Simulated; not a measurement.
**Random displacements in HgTe**

Computed with DFT r2SCAN, scalar-relativistic, plane waves, PAW. The runs took a 500 eV cutoff, a Γ-centred 6×6×4 mesh and Gaussian smearing (0.05 eV). Spin–orbit coupling is left out, which can shift energies with elements as heavy as these. No spin polarisation. Energies are free energies at this smearing, counted from the undisturbed cell; pressure is positive in compression.

Reference structure (as given, not relaxed at this level; this form isn't the usual structure):

```
CELL_PARAMETERS angstrom
4.65544 0.00000 0.00000
-2.32772 4.03173 0.00000
0.00000 0.00000 10.42319
ATOMIC_POSITIONS crystal
Hg 0.31614 0.31614 0.00000
Hg 0.00000 0.68386 0.66667
Hg 0.68386 0.00000 0.33333
Te 0.48557 0.48557 0.50000
Te 0.00000 0.51443 0.16667
Te 0.51443 0.00000 0.83333
```

The atoms are displaced (Å, in the unstrained cell):

```csv
atom,ux,uy,uz
Hg1,0.229,0.363,-0.015
Hg2,-0.364,-0.181,0.415
Hg3,0.156,-0.419,-0.046
Te4,0.035,-0.269,-0.133
Te5,-0.155,0.684,-0.215
Te6,0.099,-0.178,-0.006
```

The cell is not strained.

What are the energy change, the stress and the forces?

ΔE = 236.7 meV/atom; stress (xx, yy, zz, yz, xz, xy; compression positive) (-2.20, -0.17, 1.19, -2.91, -1.21, 0.22) GPa.
```csv
atom,Fx (eV/Å),Fy,Fz
Hg1,0.03,-0.26,0.52
Hg2,0.06,-0.04,-0.76
Hg3,-0.30,1.66,-1.10
Te4,0.46,-1.31,1.59
Te5,0.02,-0.33,0.33
Te6,-0.27,0.28,-0.57
```

Cost: 1 run of about 1.7 core-minutes, on Oxide Virtual Turin-like Processor (Zen 5) (shared hosts).